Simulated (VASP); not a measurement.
Here is a VASP 6.6.1 calculation.

INCAR

```
ALGO     = Normal         # electronic algorithm
DIPOL    = 0.5 0.5 0.500
EDIFF    = 1E-6           # SCF threshold, eV
ENCUT    = 520            # plane-wave cutoff, eV
GGA      = CA             # functional
IDIPOL   = 3            
ISIF     = 2              # what is computed and relaxed
ISMEAR   = 0              # smearing method
KPAR     = 4            
LASPH    = True           # aspherical terms in the spheres
LCHARG   = False          # write CHGCAR
LDIPOL   = True         
LREAL    = False          # projectors in reciprocal space
LVACPOTAV= True         
LVHAR    = True         
LWAVE    = False          # write WAVECAR
NBANDS   = 48             # bands
NELM     = 80             # most SCF steps
PREC     = Accurate       # precision mode
SIGMA    = 0.03           # smearing width, eV
```

The input KPOINTS:

```
k-points
0
Gamma
  12 12 1
```

The input POSCAR:

```
GaS                                     
1.0
    3.5877716479     -0.0000000000      0.0000000000
   -1.7938858239      3.1071013875      0.0000000000
    0.0000000000      0.0000000000     30.4000000000
  S               Ga            
     4     4
Direct
     0.3333333300000021    0.6666666699999979    0.2962212404455522
     0.3333333300000021    0.6666666699999979    0.4487662662083994
     0.6666666699999979    0.3333333300000021    0.5512337337916006
     0.6666666699999979    0.3333333300000021    0.7037787595544407
     0.6666666699999979    0.3333333300000021    0.3322481120036022
     0.6666666699999979    0.3333333300000021    0.4128696539029565
     0.3333333300000021    0.6666666699999979    0.5871303460970435
     0.3333333300000021    0.6666666699999979    0.6677518879963978
```

The input KPOINTS_OPT:

```
explicit points
67
Reciprocal
 0.0000000000  0.0000000000  0.0000000000 1
 0.0357142900  0.0000000000  0.0000000000 1
 0.0714285700  0.0000000000  0.0000000000 1
 0.1071428600  0.0000000000  0.0000000000 1
 0.1428571400  0.0000000000  0.0000000000 1
 0.1785714300  0.0000000000  0.0000000000 1
 0.2142857100  0.0000000000  0.0000000000 1
 0.2500000000  0.0000000000  0.0000000000 1
 0.2857142900  0.0000000000  0.0000000000 1
 0.3214285700  0.0000000000  0.0000000000 1
 0.3571428600  0.0000000000  0.0000000000 1
 0.3928571400  0.0000000000  0.0000000000 1
 0.4285714300  0.0000000000  0.0000000000 1
 0.4642857100  0.0000000000  0.0000000000 1
 0.5000000000  0.0000000000  0.0000000000 1
 0.4791666700  0.0416666700  0.0000000000 1
 0.4583333300  0.0833333300  0.0000000000 1
 0.4375000000  0.1250000000  0.0000000000 1
 0.4166666700  0.1666666700  0.0000000000 1
 0.3958333300  0.2083333300  0.0000000000 1
 0.3750000000  0.2500000000  0.0000000000 1
 0.3541666700  0.2916666700  0.0000000000 1
 0.3333333300  0.3333333300  0.0000000000 1
 0.3137254900  0.3137254900  0.0000000000 1
 0.2941176500  0.2941176500  0.0000000000 1
 0.2745098000  0.2745098000  0.0000000000 1
 0.2549019600  0.2549019600  0.0000000000 1
 0.2352941200  0.2352941200  0.0000000000 1
 0.2156862700  0.2156862700  0.0000000000 1
 0.1960784300  0.1960784300  0.0000000000 1
 0.1764705900  0.1764705900  0.0000000000 1
 0.1568627500  0.1568627500  0.0000000000 1
 0.1372549000  0.1372549000  0.0000000000 1
 0.1176470600  0.1176470600  0.0000000000 1
 0.0980392200  0.0980392200  0.0000000000 1
 0.0784313700  0.0784313700  0.0000000000 1
 0.0588235300  0.0588235300  0.0000000000 1
 0.0392156900  0.0392156900  0.0000000000 1
 0.0196078400  0.0196078400  0.0000000000 1
 0.0000000000  0.0000000000  0.0000000000 1
 0.0000000000  0.0000000000  0.0000000000 1
 0.0068468500 -0.0034234200  0.0000000000 1
-0.0068468500  0.0034234200  0.0000000000 1
 0.0199699700 -0.0099849800  0.0000000000 1
-0.0199699700  0.0099849800  0.0000000000 1
-0.0000000000  0.0059295400  0.0000000000 1
 0.0000000000 -0.0059295400  0.0000000000 1
-0.0000000000  0.0172945000  0.0000000000 1
 0.0000000000 -0.0172945000  0.0000000000 1
 0.5000000000  0.0000000000  0.0000000000 1
 0.5068468500 -0.0034234200  0.0000000000 1
 0.4931531500  0.0034234200  0.0000000000 1
 0.5199699700 -0.0099849800  0.0000000000 1
 0.4800300300  0.0099849800  0.0000000000 1
 0.5000000000  0.0059295400  0.0000000000 1
 0.5000000000 -0.0059295400  0.0000000000 1
 0.5000000000  0.0172945000  0.0000000000 1
 0.5000000000 -0.0172945000  0.0000000000 1
 0.3333333300  0.3333333300  0.0000000000 1
 0.3401801800  0.3299099100  0.0000000000 1
 0.3264864800  0.3367567500  0.0000000000 1
 0.3533033000  0.3233483500  0.0000000000 1
 0.3133633600  0.3433183100  0.0000000000 1
 0.3333333300  0.3392628700  0.0000000000 1
 0.3333333300  0.3274037900  0.0000000000 1
 0.3333333300  0.3506278300  0.0000000000 1
 0.3333333300  0.3160388300  0.0000000000 1
```

Potentials or basis: VASP PAW LDA potentials, release 64 (S, Ga_d).

Run with:

```bash
$ cat potpaw_LDA.64/S/POTCAR potpaw_LDA.64/Ga_d/POTCAR > POTCAR
$ mpirun -np 4 vasp_std > vasp.out
```

(1) Estimate the band gap along the path.

(2) What does it give for the largest force?

(3) Predict the ionisation potential of the upper face.

(4) What does it give for the band gap on the k mesh?

## Answers

(1) 1.98 eV, indirect (least direct gap 2.06 eV).

(2) 0.369 eV/Å.

(3) 6.14 eV.

(4) 1.98 eV, indirect (least direct gap 2.06 eV).

Timing: the LDA band structure behind this (8 atoms in its input) needed 3.2 min on 4 MPI ranks of Intel Xeon 6975P-C (Granite Rapids). The host was shared, so the time is rough.
